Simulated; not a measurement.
Ni3Ge: how the free axis answers a strain

Ni3Ge, Pm-3m, a = 3.578 Å. The structure is a Materials Project entry; whether it is the stable form wasn't checked. The program: PBE, PAW, 420 eV, Γ-centred 14×14×14 mesh on 4 atoms, Gaussian smearing 0.10 eV; no spin polarisation. Series: biaxial strain in the a-b plane, c and atoms relaxed; x is the strain in per cent. y is the change of c in per cent of 3.578 Å.

```
x (%) y (%)
 -4.5      ?
 -3.0   3.10
 -1.5   1.58
  0.0   0.00
  1.5  -1.61
  3.0  -3.26
  4.5  -5.01
```

Task: Fit y = c1 x + c2 x² to the other rows, say what c1 measures, and predict the missing y.

Result: Least squares on the rows shown. y = −1.063 x − 0.01040 x². With no stress along c, c1 = −2C12/C11 = -1.063. At x = -4.5 the fit asked for gives 4.57 %. The run gave 4.59 %, so the fit is 0.02 % too low, within twice the rms miss on the fitted rows (0.01 %).

Cost: 7 runs of about 19 core-minutes in all, on AMD EPYC 7R43 (Zen 3) (shared hosts).